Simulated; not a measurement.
SbPd:

```xyz
4
Lattice="4.0753 0.0000 0.0000 -2.0377 3.5293 0.0000 0.0000 0.0000 5.5910" Properties=species:S:1:pos:R:3 pbc="T T T"
Sb    2.0377    1.1764    4.1932
Sb    0.0000    2.3529    1.3978
Pd    0.0000    0.0000    2.7955
Pd    0.0000    0.0000    0.0000
```

Base run:

* Program: an electronic-structure code
* Functional: PBEsol
* Potentials or basis: built-in PAW
* Cutoff: 420 eV
* Density cutoff: 1680 eV
* k mesh: 8 × 8 × 5
* Occupations: fermi-dirac, width 0.05 eV
* Spin: no spin polarisation
* Hubbard terms: Pd d U = 8 eV

Its results: band gap on the k mesh none (metal or under the smearing width); pressure 1.9 GPa.

Question: The run is repeated on the same cell with these changes: hubbard terms from Pd d U = 8 eV to none; hubbard projectors from ortho-atomic (the default) to none. What comes out?

Answer: Band gap on the k mesh none (metal or under the smearing width); pressure 0.5 GPa.

Caveats: the PAW data sets come from PBE, with cores solved anew for the run's functional, which leaves a small shift of forces and pressure; U without spin polarisation on a metal has little footing (some runs); the U is typed as a test and isn't derived for this compound (some runs).

Not every run made on this cell is shown here.

Wall times with 4 atoms in the input: PBEsol+U band structure, 37 s; PBEsol band structure, 59 s. They ran on one thread of Intel Xeon at 2.3 GHz. The times give a sense of scale, and aren't a controlled comparison. The hosts were shared, and the program was a development build.
